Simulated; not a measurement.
# Zn3Au: a trial structure relaxed

Aim: relax Zn3Au from this start, structure listed in a database for this formula (Pm-3n, No. 223), and see where it ends.

Computed with an electronic-structure code (DFT PBE, scalar-relativistic, plane waves, PAW, unless a step's input says otherwise).

### Step 1. The structure to begin with

The structure is cubic, space group Pm-3n (No. 223). The conventional cell has a = 7.861 Å, b = 7.861 Å, c = 7.861 Å, α = 90.00°, β = 90.00°, γ = 90.00°. Around Zn (site symmetry m) lie 7 Zn at 2.56 to 2.90 Å and 4 Au at 2.68 to 2.82 Å. Around Au (site symmetry -4m2) lie 12 Zn at 2.68 to 2.82 Å. Around Au (site symmetry m-3) lie 12 Zn at 2.69 Å.

Structure file:

```
Zn Au
1.0
     7.86104    0.00000    0.00000
     0.00000    7.86104    0.00000
     0.00000    0.00000    7.86104
Zn Au
24 8
Direct
  0.50000 0.19893 0.33692
  0.50000 0.80107 0.66308
  0.19893 0.33692 0.50000
  0.80107 0.33692 0.50000
  0.33692 0.50000 0.19893
  0.66308 0.50000 0.19893
  0.00000 0.83692 0.30107
  0.00000 0.16308 0.69893
  0.00000 0.16308 0.30107
  0.50000 0.19893 0.66308
  0.50000 0.80107 0.33692
  0.80107 0.66308 0.50000
  0.19893 0.66308 0.50000
  0.33692 0.50000 0.80107
  0.66308 0.50000 0.80107
  0.30107 0.00000 0.16308
  0.16308 0.30107 0.00000
  0.83692 0.69893 0.00000
  0.30107 0.00000 0.83692
  0.83692 0.30107 0.00000
  0.69893 0.00000 0.16308
  0.69893 0.00000 0.83692
  0.16308 0.69893 0.00000
  0.00000 0.83692 0.69893
  0.50000 0.25000 0.00000
  0.50000 0.75000 0.00000
  0.00000 0.50000 0.75000
  0.00000 0.50000 0.25000
  0.75000 0.00000 0.50000
  0.25000 0.00000 0.50000
  0.50000 0.50000 0.50000
  0.00000 0.00000 0.00000
```

### Step 2. Quick check of gap, pressure and forces

Input file input.yaml:

```yaml
crystal:
  lattice:
    - [7.86104362, 0.0, 0.0]
    - [0.0, 7.86104362, 0.0]
    - [0.0, 0.0, 7.86104362]
  atoms:
    - { symbol: Zn, position: [0.5, 0.1989299, 0.33692492] }
    - { symbol: Zn, position: [0.5, 0.8010701, 0.66307508] }
    - { symbol: Zn, position: [0.1989299, 0.33692492, 0.5] }
    - { symbol: Zn, position: [0.8010701, 0.33692492, 0.5] }
    - { symbol: Zn, position: [0.33692492, 0.5, 0.1989299] }
    - { symbol: Zn, position: [0.66307508, 0.5, 0.1989299] }
    - { symbol: Zn, position: [0.0, 0.83692492, 0.3010701] }
    - { symbol: Zn, position: [0.0, 0.16307508, 0.6989299] }
    - { symbol: Zn, position: [0.0, 0.16307508, 0.3010701] }
    - { symbol: Zn, position: [0.5, 0.1989299, 0.66307508] }
    - { symbol: Zn, position: [0.5, 0.8010701, 0.33692492] }
    - { symbol: Zn, position: [0.8010701, 0.66307508, 0.5] }
    - { symbol: Zn, position: [0.1989299, 0.66307508, 0.5] }
    - { symbol: Zn, position: [0.33692492, 0.5, 0.8010701] }
    - { symbol: Zn, position: [0.66307508, 0.5, 0.8010701] }
    - { symbol: Zn, position: [0.3010701, 0.0, 0.16307508] }
    - { symbol: Zn, position: [0.16307508, 0.3010701, 0.0] }
    - { symbol: Zn, position: [0.83692492, 0.6989299, 0.0] }
    - { symbol: Zn, position: [0.3010701, 0.0, 0.83692492] }
    - { symbol: Zn, position: [0.83692492, 0.3010701, 0.0] }
    - { symbol: Zn, position: [0.6989299, 0.0, 0.16307508] }
    - { symbol: Zn, position: [0.6989299, 0.0, 0.83692492] }
    - { symbol: Zn, position: [0.16307508, 0.6989299, 0.0] }
    - { symbol: Zn, position: [0.0, 0.83692492, 0.6989299] }
    - { symbol: Au, position: [0.5, 0.25, 0.0] }
    - { symbol: Au, position: [0.5, 0.75, 0.0] }
    - { symbol: Au, position: [0.0, 0.5, 0.75] }
    - { symbol: Au, position: [0.0, 0.5, 0.25] }
    - { symbol: Au, position: [0.75, 0.0, 0.5] }
    - { symbol: Au, position: [0.25, 0.0, 0.5] }
    - { symbol: Au, position: [0.5, 0.5, 0.5] }
    - { symbol: Au, position: [0.0, 0.0, 0.0] }
basis:
  ecutwfc: 420
kpoints:
  mp_grid: { grid: [2, 2, 2] }
hamiltonian:
  xc: pbe
scf:
  occupations: { method: gaussian, width: 0.1 }
  lower_state_search: "off"
output:
  forces: true
  stress: true
  eigenvalues: true
```

On the command line:

```bash
$ dft run input.yaml --threads 1 --pin off --max-ram 2560MiB --backend cpu --events-out ev --progress --plain --runs-dir out
```

The program printed (excerpt; [...] marks lines left out):

```text
[...]
SCF converged after 9 iterations
Free energy (F): -184856.369969 eV
[...]
E sigma→0 (E₀):  -184856.317974 eV
Entropy (-TS):   -0.103989 eV (-3.250 meV/atom)
Fermi energy:    14.337653 eV
[...]
--- Forces (eV/Å), atoms counted from 1 ---
  atom   1  Zn    -0.00000000    -0.05311905     0.07415760
  atom   2  Zn     0.00000000     0.05311905    -0.07415760
  atom   3  Zn    -0.05311905     0.07415760    -0.00000000
  atom   4  Zn     0.05311905     0.07415760     0.00000000
  atom   5  Zn     0.07415760     0.00000000    -0.05311905
  atom   6  Zn    -0.07415760    -0.00000000    -0.05311905
  atom   7  Zn    -0.00000000     0.07415760     0.05311905
  atom   8  Zn     0.00000000    -0.07415760    -0.05311905
[...]
--- Stress (GPa, compression-positive) ---
        4.373181       0.000000       0.000000
       -0.000000       4.373181       0.000000
        0.000000       0.000000       4.373181
  P = ⅓ Tr σ = 4.3732 GPa (43.732 kbar)
--- Band table (eV) ---
[...]
```

Wall time 52 s (1 thread of Arm Neoverse V1, shared host); peak memory 1.1 GiB.

Read-out: pressure 4.4 GPa, largest force 0.09 eV/Å, gap on this mesh none (metal). Stress or forces are large, so a loose relaxation on a coarse mesh comes first.

### Step 3. A loose first relaxation

input.yaml, as its differences from that of step 2:

```diff
@@ -51 +51,6 @@
   eigenvalues: true
+relax:
+  adjacent_minimum: "off"
+  f_tol: 0.04
+  max_steps: 70
+  cell: { stress_tol: 0.4 }
```

On the command line:

```bash
$ dft run input.yaml --threads 1 --pin off --max-ram 2560MiB --backend cpu --events-out ev --progress --plain --runs-dir out
```

The program printed:

```text
Warning: RAYON_NUM_THREADS=1 ignored (pool sized by the plan → 1); use --threads N
Engine: dft, aarch64-unknown-linux-gnu
Pseudopotentials: kind: paw
Pseudopotential: Zn, paw, valence charge 12, recommended cutoff 420 eV (normal), Zn.paw
Pseudopotential: Au, paw, valence charge 19, recommended cutoff 420 eV (normal), Au.paw
Functional definition: PBE
  parameter kappa = 0.804
  parameter beta = 0.06672455060314922
  exchange = pbe_x(kappa = kappa, mu = beta*pi^2/3)
  correlation = pbe_c(beta = beta)
Crystal: 32 atoms, lattice volume = 485.781 Å³
Basis set: ecut = 420 eV, 9459 PW (Γ), exchange–correlation on 108×108×108 points (8 copies of the dense FFT grid, shifted against one another)
Bands: 264, of which v1, the nominal top of the filled ones, is band 220 counted from 1 (219 counted from 0)
Symmetry: 48 space group operations
Space group: Pm-3n (ITA 223), of the structure as read, at distance tolerance 7.9e-5 Å
k-points: 4 of 8
Non-local potential: Zn, projectors of the file, l = 0: 2, l = 1: 2, l = 2: 3, l = 3: 1
Non-local potential: Au, projectors of the file, l = 0: 3, l = 1: 2, l = 2: 2, l = 3: 1
PAW form: soft (Blöchl's): semilocal exchange-correlation on the pseudo side does not see the compensation charge
PAW one-centre angular grid: Zn, 590 points (default); XC on 64 Gauss nodes
PAW one-centre angular grid: Au, 590 points (default); XC on 64 Gauss nodes
Initial density: superposition of atomic densities (neutral atoms: chi_scale 0, normalization atom), corrected by the library's trained network
Initial wavefunctions: pseudopotential atomic-orbital guess
Functional: x = pbe(κ = 0.804, μ = 0.2195149727645171), c = pbe(β = 0.06672455060314922)
SCF iter   1: F=—  HF=-184856.388691 eV  |F-HF|=—  |Δ(HF+E_count)|=         —  Δρ=3.42e-3  dr2=8.30e-2  ethr=1.77e-3  ⟨swp⟩=5.5  Hψ=4192  notcnv=0  defer=39
preconditioner: auto → Kerker (q_TF=auto, 2.684 Å⁻¹)  [metal: Δε(μ)=0.068 eV  Ē_g=10.960 eV  σ=0.100 eV  W_gap=0.37  n_scr=170 (ndim 8)  ℏωp=32.7 eV  f_vac=0.000  D(μ)=19.06/eV (n_scr^D=170)]
SCF iter   2: F=—  HF=-184856.375964 eV  |F-HF|=—  |Δ(HF+E_count)|=   1.27e-2  Δρ=1.87e-3  dr2=2.68e-2  ethr=1.89e-5  ⟨swp⟩=2.0  Hψ=1818  notcnv=0  defer=51
SCF iter   3: F=—  HF=-184856.371020 eV  |F-HF|=—  |Δ(HF+E_count)|=   4.94e-3  Δρ=7.69e-4  dr2=4.92e-3  ethr=6.10e-6  ⟨swp⟩=2.0  Hψ=1673  notcnv=0  defer=51
SCF iter   4: F=—  HF=-184856.370155 eV  |F-HF|=—  |Δ(HF+E_count)|=   8.64e-4  Δρ=6.20e-4  dr2=1.36e-3  ethr=1.12e-6  ⟨swp⟩=2.0  Hψ=1673  notcnv=0  defer=51
SCF iter   5: F=—  HF=-184856.369418 eV  |F-HF|=—  |Δ(HF+E_count)|=   7.37e-4  Δρ=1.88e-4  dr2=1.62e-4  ethr=3.09e-7  ⟨swp⟩=2.0  Hψ=1673  notcnv=0  defer=51
SCF iter   6: F=—  HF=-184856.369454 eV  |F-HF|=—  |Δ(HF+E_count)|=   3.62e-5  Δρ=4.86e-5  dr2=1.45e-5  ethr=3.69e-8  ⟨swp⟩=2.0  Hψ=1801  notcnv=0  defer=51
SCF iter   7: F=—  HF=-184856.369969 eV  |F-HF|=—  |Δ(HF+E_count)|=   5.15e-4  Δρ=1.73e-5  dr2=2.09e-6  ethr=3.30e-9  ⟨swp⟩=2.0  Hψ=1671  notcnv=0  defer=51
SCF iter   8: F=—  HF=-184856.369969 eV  |F-HF|=—  |Δ(HF+E_count)|=   9.42e-8  Δρ=5.63e-6  dr2=1.60e-7  ethr=4.75e-10  ⟨swp⟩=2.0  Hψ=1673  notcnv=0  defer=51
SCF iter   9: F=-184856.369969 eV  HF=-184856.369969 eV  |F-HF|=1.45e-8  |Δ(HF+E_count)|=   1.29e-8  Δρ=1.74e-6  dr2=2.03e-8  ethr=2.27e-11  ⟨swp⟩=11.8  Hψ=5822  notcnv=0
SCF 1 converged in 9 iterations: F = -184856.369969 eV  dr2 = 2.03e-8
relax step   1: F+E_penalty+E_count = -184856.36996878 eV  Δ(F+E_penalty+E_count) = +0.000e0 eV  max|allowed force component| = 7.416e-2 eV/Å  Δτ_max = 0.0000 Å  P = +4.373 GPa  Ω = 485.781 Å³  (9 SCF iters, dr2 threshold 1.00e-7 eV, accepted)
[... 16 lines left out ...]
relax step   2: F+E_penalty+E_count = -184856.64170678 eV  Δ(F+E_penalty+E_count) = -2.717e-1 eV  max|allowed force component| = 6.155e-2 eV/Å  Δτ_max = 0.0161 Å  P = -0.417 GPa  Ω = 508.626 Å³  energy of the carried Pulay correction = -1.559e-2 eV  (8 SCF iters, dr2 threshold 3.20e-6 eV, accepted)
[... 10 lines left out ...]
relax step   3: F+E_penalty+E_count = -184856.64896248 eV  Δ(F+E_penalty+E_count) = -7.256e-3 eV  max|allowed force component| = 3.489e-2 eV/Å  Δτ_max = 0.0027 Å  P = -0.077 GPa  Ω = 506.804 Å³  energy of the carried Pulay correction = -1.438e-2 eV  (6 SCF iters, dr2 threshold 4.34e-7 eV, accepted)
[... 9 lines left out ...]
relax step   4: F+E_penalty+E_count = -184856.66187041 eV  Δ(F+E_penalty+E_count) = -1.291e-2 eV  max|allowed force component| = 3.498e-2 eV/Å  Δτ_max = 0.0000 Å  P = -0.080 GPa  Ω = 506.804 Å³  stress off target by 7.98e-2 GPa  SCF on the basis re-selected at this cell (its energy is not comparable with the rows above)  (5 SCF iters)
basis re-selected at this cell: Δ(F+E_penalty+E_count) = -1.291e-2 eV, ΔP = -0.003 GPa vs the last step (what re-selecting the basis moved, of the pressure what is left beyond the Pulay correction that the steps carried, after the strain that the cell walked since its last selection, with what the two solves' SCF thresholds leave and, on support functions, any second-order correction that the steps lacked; it is no measure of the basis error at this ecutwfc). This SCF's stress stands 7.98e-2 GPa from its target on what of the cell is left free (relax.cell.stress_tol is 4.00e-1 GPa) and its largest allowed force component is 3.50e-2 eV/Å (relax.f_tol is 4.00e-2 eV/Å): within both
SCF converged after 5 iterations
Free energy (F): -184856.661870 eV
Harris-Foulkes:  -184856.661870 eV  (|F-HF|=4.39e-8)
Internal energy: -184856.583423 eV  (E = F + TS)
E sigma→0 (E₀):  -184856.622647 eV
Entropy (-TS):   -0.078447 eV (-2.451 meV/atom)
Fermi energy:    13.571351 eV
--- Per-component energies (eV) ---
  E_band       = -934.792105
  E_kinetic    = 7970.985356
  E_local      = -52757.748985  (includes V_loc(G=0)·N_el)
  E_nonlocal   = 15259.356595
  E_hartree    = 22196.140364
  E_xc         = -5128.652382
  E_vxc        = -3465.067653  (∫ρ·V_xc dr)
  E_paw        = -121470.262679  (= ΣΔE_a)
  E_vpaw       = -12334.611134  (= ΣTr[D̂ρ^β])
  E_aug_tail   = 0.002396  (compensation charges beyond the density's cutoff)
  E_ewald      = -50926.404090
  E_smearing   = -0.078447  (= −TS)
  E_closure    = 0.000000  (closes the sum)
  Σ components = -184856.661870   (vs F -184856.661870, Δ=0.00e0)
--- Forces (eV/Å), atoms counted from 1 ---
  atom   1  Zn     0.00000000     0.00153858     0.03498165
  atom   2  Zn    -0.00000000    -0.00153858    -0.03498165
  atom   3  Zn     0.00153858     0.03498165     0.00000000
  atom   4  Zn    -0.00153858     0.03498165    -0.00000000
  atom   5  Zn     0.03498165     0.00000000     0.00153858
  atom   6  Zn    -0.03498165     0.00000000     0.00153858
  atom   7  Zn    -0.00000000     0.03498165    -0.00153858
  atom   8  Zn     0.00000000    -0.03498165     0.00153858
  atom   9  Zn    -0.00000000    -0.03498165    -0.00153858
  atom  10  Zn     0.00000000     0.00153858    -0.03498165
  atom  11  Zn    -0.00000000    -0.00153858     0.03498165
  atom  12  Zn    -0.00153858    -0.03498165    -0.00000000
  atom  13  Zn     0.00153858    -0.03498165     0.00000000
  atom  14  Zn     0.03498165    -0.00000000    -0.00153858
  atom  15  Zn    -0.03498165    -0.00000000    -0.00153858
  atom  16  Zn    -0.00153858    -0.00000000    -0.03498165
  atom  17  Zn    -0.03498165    -0.00153858     0.00000000
  atom  18  Zn     0.03498165     0.00153858    -0.00000000
  atom  19  Zn    -0.00153858    -0.00000000     0.03498165
  atom  20  Zn     0.03498165    -0.00153858    -0.00000000
  atom  21  Zn     0.00153858     0.00000000    -0.03498165
  atom  22  Zn     0.00153858     0.00000000     0.03498165
  atom  23  Zn    -0.03498165     0.00153858     0.00000000
  atom  24  Zn     0.00000000     0.03498165     0.00153858
  atom  25  Au    -0.00000000    -0.00000000     0.00000000
  atom  26  Au     0.00000000     0.00000000    -0.00000000
  atom  27  Au     0.00000000     0.00000000     0.00000000
  atom  28  Au    -0.00000000    -0.00000000    -0.00000000
  atom  29  Au     0.00000000    -0.00000000     0.00000000
  atom  30  Au    -0.00000000     0.00000000    -0.00000000
  atom  31  Au    -0.00000000    -0.00000000    -0.00000000
  atom  32  Au     0.00000000     0.00000000     0.00000000
  max |Σ_I F_I| component: 9.06e-17 eV/Å
--- Stress (GPa, compression-positive) ---
       -0.079770      -0.000000      -0.000000
       -0.000000      -0.079770      -0.000000
       -0.000000      -0.000000      -0.079770
  P = ⅓ Tr σ = -0.0798 GPa (-0.798 kbar)
--- Band table (eV) ---
  k-point 0: bands = ["-93.0199", "-93.0199", "-92.7631", "-92.7631", "-92.7631", "-92.7631", "-92.7631", "-92.7631", "-44.4399", "-44.4399", "-44.4399", "-44.4399", "-44.4399", "-44.4399", "-44.1940", "-44.1940", "-44.1940", "-44.1940", "-44.1940", "-44.1940", "-44.1939", "-44.1939", "-44.1939", "-44.1939", "-44.1939", "-44.1939", "-44.1198", "-44.1198", "-44.1197", "-44.1184", "-44.1184", "-44.1184", "3.2276", "4.9386", "5.0682", "5.0682", "5.2290", "5.2723", "5.2723", "5.2723", "5.3838", "5.3838", "5.3886", "5.3886", "5.3886", "5.5261", "5.5435", "5.5435", "5.5435", "5.5557", "5.5557", "5.5712", "5.5712", "5.5712", "5.6732", "5.6732", "5.6732", "5.6990", "5.6990", "5.6990", "5.7113", "5.7113", "5.7293", "5.7503", "5.7503", "5.7503", "5.8005", "5.8005", "5.8005", "5.8226", "5.8226", "5.8226", "5.8329", "5.8329", "5.8329", "5.8352", "5.8394", "5.8394", "5.8394", "5.8629", "5.8629", "5.8656", "5.9369", "5.9369", "5.9369", "5.9432", "5.9432", "5.9432", "5.9562", "5.9562", "6.0300", "6.0300", "6.0300", "6.0896", "6.0896", "6.0896", "6.0921", "6.0966", "6.0966", "6.0989", "6.0989", "6.0989", "6.1088", "6.1242", "6.1242", "6.1242", "6.1406", "6.1406", "6.1406", "6.1894", "6.1894", "6.1894", "6.2002", "6.2002", "6.2002", "6.2163", "6.2365", "6.2365", "6.2459", "6.2459", "6.2459", "6.2824", "6.2824", "6.2824", "6.3129", "6.3129", "6.3129", "6.3654", "6.3654", "6.3775", "6.3775", "6.4049", "6.4049", "6.4049", "6.4511", "6.4511", "6.4511", "6.5087", "6.5087", "6.5087", "6.5090", "6.5090", "6.5090", "6.5271", "6.5346", "6.5346", "6.5346", "6.5813", "6.5813", "6.5813", "6.5833", "6.6545", "6.6545", "6.6545", "6.6729", "6.6729", "6.8821", "6.8821", "6.8821", "7.4703", "7.4703", "7.4703", "7.7425", "7.7425", "7.7425", "7.8011", "7.8011", "7.9467", "8.0218", "8.0218", "8.0452", "8.0452", "8.0452", "8.2281", "8.3856", "8.3856", "8.3856", "8.6497", "8.6497", "8.6497", "8.6600", "8.6600", "8.7339", "8.7339", "8.7339", "8.7576", "8.8543", "8.8543", "8.8543", "8.9764", "8.9764", "8.9837", "8.9837", "8.9837", "9.0774", "9.0774", "9.0774", "9.1075", "9.1075", "9.1490", "9.7200", "9.7200", "9.8563", "9.8563", "9.8563", "9.9469", "9.9469", "9.9469", "10.6136", "10.6136", "10.6136", "12.0493", "12.0493", "12.0493", "12.1926", "12.2567", "12.2567", "12.2567", "13.6301", "13.6301", "13.6301", "14.0248", "15.4318", "15.4318", "16.5827", "16.5827", "16.5827", "16.7357", "16.8527", "16.8527", "16.8527", "16.9572", "16.9572", "17.0400", "17.0400", "17.0400", "17.2782", "17.2782", "17.2782", "17.3580", "17.3580", "17.3580", "17.4386", "17.9162", "17.9162", "17.9162", "17.9271", "18.5732", "18.6574", "18.6574", "19.0153", "19.0153", "19.0153", "19.2912", "19.2912", "19.2912", "19.3730", "19.3730", "19.3730", "19.4395", "19.4395", "19.5786", "20.0332", "20.0332"]
[... 3 lines left out ...]
--- Relaxed structure (3 steps of the walk, 3 accepted, 1 SCFs on fresh bases) ---
  F+E_penalty+E_count = -184856.66187041 eV   max|allowed force component| = 3.498e-2 eV/Å   (the final SCF, on the basis selected at the relaxed cell)
  cell:  # Å, volume = 506.8043 Å³
    - [7.9728470047704025, 1.1876567990387953e-33, 1.0271626370065257e-33]
    - [1.5086451231033347e-33, 7.9728470047704025, -1.6049416203226965e-35]
    - [1.0271626370065257e-33, -1.6049416203226965e-35, 7.9728470047704025]
  atoms:
    - { symbol: Zn, position: [0.5, 0.19723504914466292, 0.3382879878915214] }
    - { symbol: Zn, position: [0.5, 0.8027649508553372, 0.6617120121084786] }
    - { symbol: Zn, position: [0.19723504914466292, 0.3382879878915214, 0.5] }
    - { symbol: Zn, position: [0.8027649508553372, 0.3382879878915214, 0.5] }
    - { symbol: Zn, position: [0.3382879878915214, 0.5, 0.19723504914466292] }
    - { symbol: Zn, position: [0.6617120121084786, 0.5, 0.19723504914466292] }
    - { symbol: Zn, position: [3.448022377484013e-21, 0.8382879878915214, 0.3027649508553371] }
    - { symbol: Zn, position: [3.4480223774840504e-21, 0.16171201210847863, 0.6972350491446628] }
    - { symbol: Zn, position: [3.448022377484087e-21, 0.16171201210847863, 0.3027649508553371] }
    - { symbol: Zn, position: [0.5, 0.19723504914466292, 0.6617120121084786] }
    - { symbol: Zn, position: [0.5, 0.8027649508553372, 0.3382879878915214] }
    - { symbol: Zn, position: [0.8027649508553372, 0.6617120121084786, 0.5] }
    - { symbol: Zn, position: [0.19723504914466292, 0.6617120121084786, 0.5] }
    - { symbol: Zn, position: [0.3382879878915214, 0.5, 0.8027649508553372] }
    - { symbol: Zn, position: [0.6617120121084786, 0.5, 0.8027649508553372] }
    - { symbol: Zn, position: [0.3027649508553371, 8.275253705961548e-20, 0.16171201210847863] }
    - { symbol: Zn, position: [0.16171201210847863, 0.3027649508553371, -4.741030769040468e-21] }
    - { symbol: Zn, position: [0.8382879878915214, 0.6972350491446628, -4.74103076904046e-21] }
    - { symbol: Zn, position: [0.3027649508553371, 8.275253705961546e-20, 0.8382879878915214] }
    - { symbol: Zn, position: [0.8382879878915214, 0.3027649508553371, -4.741030769040456e-21] }
    - { symbol: Zn, position: [0.6972350491446628, 8.275253705961523e-20, 0.16171201210847863] }
    - { symbol: Zn, position: [0.6972350491446628, 8.275253705961527e-20, 0.8382879878915214] }
    - { symbol: Zn, position: [0.16171201210847863, 0.6972350491446628, -4.741030769040462e-21] }
    - { symbol: Zn, position: [3.448022377484059e-21, 0.8382879878915214, 0.6972350491446628] }
    - { symbol: Au, position: [0.5, 0.25, -4.741030769040446e-21] }
    - { symbol: Au, position: [0.5, 0.75, -4.741030769040464e-21] }
    - { symbol: Au, position: [3.448022377483964e-21, 0.5, 0.75] }
    - { symbol: Au, position: [3.44802237748386e-21, 0.5, 0.25] }
    - { symbol: Au, position: [0.75, 8.275253705961552e-20, 0.5] }
    - { symbol: Au, position: [0.25, 8.275253705961527e-20, 0.5] }
    - { symbol: Au, position: [0.5, 0.5, 0.5] }
    - { symbol: Au, position: [3.4480223774840136e-21, 8.275253705961544e-20, -4.741030769040459e-21] }
```

It took 3.9 min on 1 thread of Arm Neoverse V1, shared host; peak memory 1.1 GiB.

Relaxation path:

```
step  E - E(step 1) (eV/cell)  largest force component (eV/Å)  pressure (GPa)  volume (Å³)
   1                   0.0000                          0.0742            4.37       485.78
   2                  -0.2717                          0.0616           -0.42       508.63
   3                  -0.2790                          0.0349           -0.08       506.80
   4                  -0.2919                          0.0350           -0.08       506.80
```

Step 1 is the start. Step 4 repeats the geometry before it on a plane-wave basis chosen anew for that cell, so its energy need not be comparable with the rows above.

|  | before | after | change |
| --- | --- | --- | --- |
| a (Å) | 7.861 | 7.973 | +1.4 % |
| b (Å) | 7.861 | 7.973 | +1.4 % |
| c (Å) | 7.861 | 7.973 | +1.4 % |
| volume (Å³/atom) | 15.18 | 15.84 | +4.3 % |
| shortest distance (Å) | 2.564 | 2.579 | +0.6 % |
| space group (0.01 Å) | Pm-3n | Pm-3n | same |

The run keeps the 48 symmetry operations of the start, so it could not have lowered the symmetry.

[end of part 1 of 2]
